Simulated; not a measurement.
# Migration of F in AlP

Level of theory: DFT PBEsol, scalar-relativistic, plane waves, PAW. Run with 420 eV cutoff, 2×2×2 k-mesh, shifted by half a step, Gaussian smearing of 0.02 eV, no spin polarisation.

Host crystal, relaxed:

```cif
data_structure
_symmetry_space_group_name_H-M 'P 1'
_symmetry_Int_Tables_number 1
_cell_length_a 3.8687
_cell_length_b 3.8687
_cell_length_c 3.8687
_cell_angle_alpha 60.000
_cell_angle_beta 60.000
_cell_angle_gamma 60.000
_cell_volume 40.94
loop_
_atom_site_label
_atom_site_type_symbol
_atom_site_fract_x
_atom_site_fract_y
_atom_site_fract_z
_atom_site_occupancy
Al1 Al 0.00000 0.00000 0.00000 1
P1 P 0.75000 0.75000 0.75000 1
```

In a supercell of 32 host sites with charge -1, interstitial F hops to an equivalent place, moving 3.70 Å between the relaxed ends. Climbing-image nudged elastic band at fixed cell with images 0 (start) to 6 (end), the path measured over all atoms, converged to 0.05 eV/Å; the order of the saddle wasn't checked, and the small cell leaves errors of about a tenth of an eV.

Supercell rows in host cell vectors: -3 1 1; 1 1 -3; 1 -3 1. F was set at (0.250, 0.250, 0.250) of the host cell.

At the relaxed start F has 1 Al at 2.12 Å, 1 Al at 2.13 Å, 1 Al at 2.15 Å, 1 Al at 2.43 Å.

Task: How high is the barrier, and where does the atom pass?

Result: 1.43 eV at image 3, where F has 1 Al at 1.83 Å.

Cost: 1 run of about 8.3 core-minutes, on AMD EPYC 9R45 (Zen 5) (shared hosts).